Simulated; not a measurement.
**Si under changes of volume**

One of the cells (20.165 Å³/atom); the others are scaled copies at fixed shape and fractional positions:

```
Si
1.0
     0.00000    2.72185    2.72185
     2.72185    0.00000    2.72185
     2.72185    2.72185    0.00000
Si
2
Direct
  0.50000 0.50000 0.50000
  0.75000 0.75000 0.75000
```

| Property | Result |
| --- | --- |
| Program | unnamed code |
| Functional | r2SCAN |
| Potentials or basis | all-electron LAPW, scalar-relativistic |
| Cutoff | 218 eV (chosen from the basis error) |
| Basis error allowed | 0.001 eV/atom |
| k mesh | 8 × 8 × 8 |
| Occupations | fermi-dirac, width 0.05 eV |
| Spin | no spin polarisation |

```tsv
volume (Å³/atom)	energy over the lowest point (meV/atom)	pressure (GPa)	gap on the mesh (eV)
18.955	24.69	6.9	0.71
19.358	10.65	4.4	0.75
19.761	2.62	2.1	0.78
20.165	0.00	0.0	0.81
20.568	?	?	?
20.971	8.95	-3.5	0.87
21.375	19.58	-4.9	0.90
```

Task: What does the run at 20.568 Å³/atom give?

Result: Energy over the lowest point 2.27 meV/atom; pressure -1.8 GPa; gap on the mesh 0.84 eV.

Worked out: A Birch-Murnaghan fit of order 3 (a polynomial in V^(-2/3)) to the other rows has its minimum at 20.17 Å³/atom with B0 = V·E''(V) = 97 GPa and B' = 4.3. It gives 2.28 meV/atom at 20.568 Å³/atom, against the run's 2.27, and -dE/dV = -1.8 GPa, against -1.8. A straight line through the other rows of the gap, of slope 1.55 eV per unit of ln V, gives 0.84 eV, against the run's 0.84.

Energies are extrapolated to zero smearing.

A mesh can miss the band edges.

Cost: 7 timed runs behind this (r2SCAN single point; inputs of 2 atoms) took 3.9 to 4.2 s of wall time each (median 4.1 s), on one thread of Arm Neoverse V2. Launch command: `dft run input.yaml --threads 1 --pin off --max-ram 3072MiB --backend cpu --events-out ev --progress --plain --runs-dir out`. The hosts were shared, and the program was a development build.
